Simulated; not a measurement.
Crystal: MoSe2.

```
Mo Se
1.0
     3.28800    0.00000    0.00000
    -1.64400    2.84749    0.00000
     0.00000    0.00000   12.90000
Mo Se
2 4
Cartesian
  1.6440 0.9492 9.6750
  0.0000 1.8983 3.2250
  1.6440 0.9492 4.8375
  0.0000 1.8983 11.2875
  1.6440 0.9492 1.6125
  0.0000 1.8983 8.0625
```

```yaml
Program: an electronic-structure code
Task: relaxation of cell and atoms
Functional: BLYP
Potentials_or_basis: built-in PAW
Cutoff: "420 eV (not typed: the program's choice for these potentials)"
k_mesh: 9 × 9 × 2
Occupations: fermi-dirac, width 0.05 eV
Spin: no spin polarisation
```

At the start: volume 20.13 Å³/atom.

Task: How do energy, volume and symmetry change on relaxing?

Result: It ends after 28 steps and the volume is 34.45 Å³/atom (+71.1 %); space group P6_3/mmc (No. 194, to 0.05 Å).

Step by step:
| step | energy change (eV) | largest force (eV/Å) | volume (Å³) |
| --- | --- | --- | --- |
| 1 | 0.0000 | 1.4905 | 120.78 |
| 2 | -0.5776 | 0.6119 | 138.79 |
| 3 | -0.6404 | 0.4800 | 146.73 |
| 4 | -0.7120 | 0.0448 | 144.95 |
| 5 | -0.7203 | 0.0387 | 147.29 |
| 6 | -0.7245 | 0.0135 | 150.82 |
| 7 | -0.7246 | 0.0001 | 151.02 |
| 8 | -0.7428 | 0.0005 | 151.02 |
| 9 | -0.7530 | 0.0042 | 155.20 |
| 10 | -0.7627 | 0.0613 | 161.54 |
| 11 | -0.7682 | 0.0216 | 167.27 |
| 12 | -0.7677 | 0.0699 | 172.65 |
| 13 | -0.7688 | 0.0006 | 171.63 |
| 14 | -0.7690 | 0.0019 | 171.04 |
| 15 | -0.7758 | 0.0016 | 171.04 |
| 16 | -0.7786 | 0.0081 | 174.99 |
| 17 | -0.7816 | 0.0508 | 181.20 |
| 18 | -0.7828 | 0.0663 | 187.53 |
| 19 | -0.7833 | 0.0116 | 189.18 |
| 20 | -0.7831 | 0.0042 | 190.21 |
| 21 | -0.7833 | 0.0004 | 189.71 |
| 22 | -0.7871 | 0.0001 | 189.71 |
| 23 | -0.7879 | 0.0252 | 193.93 |
| 24 | -0.7884 | 0.0532 | 200.70 |
| 25 | -0.7887 | 0.0238 | 204.14 |
| 26 | -0.7886 | 0.0091 | 206.46 |
| 27 | -0.7886 | 0.0001 | 206.69 |
| 28 | -0.7909 | 0.0002 | 206.69 |

Final structure:
```
CELL_PARAMETERS angstrom
3.41234 0.00000 0.00000
-1.70617 2.95518 0.00000
0.00000 0.00000 20.49714
ATOMIC_POSITIONS crystal
Mo 0.66667 0.33333 0.75000
Mo 0.33333 0.66667 0.25000
Se 0.66667 0.33333 0.33143
Se 0.33333 0.66667 0.83143
Se 0.66667 0.33333 0.16857
Se 0.33333 0.66667 0.66857
```

Caveat: the volume moved by over 15 %; the plane-wave basis is chosen anew once the cell has moved, so the energies of steps on either side of that aren't comparable; this functional lacks dispersion, which binds the layers, so the pressure and a relaxed spacing across them are unreliable, and here the layers came unbound; the volume moved by +71 % from the deposited cell, more than functionals usually miss; the PAW data sets come from PBE, with cores solved anew for the run's functional, which leaves a small shift of forces and pressure.

Run time: the BLYP cell relaxation behind this (6 atoms in its input) took 4.8 min on 2 threads of Intel Xeon at 2.5 GHz (Skylake/Cascade Lake), with a peak memory of 0.64 GiB. Launch command: `dft run input.yaml --threads 2 --pin off --max-ram 5632MiB --backend cpu --events-out ev --progress --plain --runs-dir out`. The host was shared with other jobs. The program was a development build.
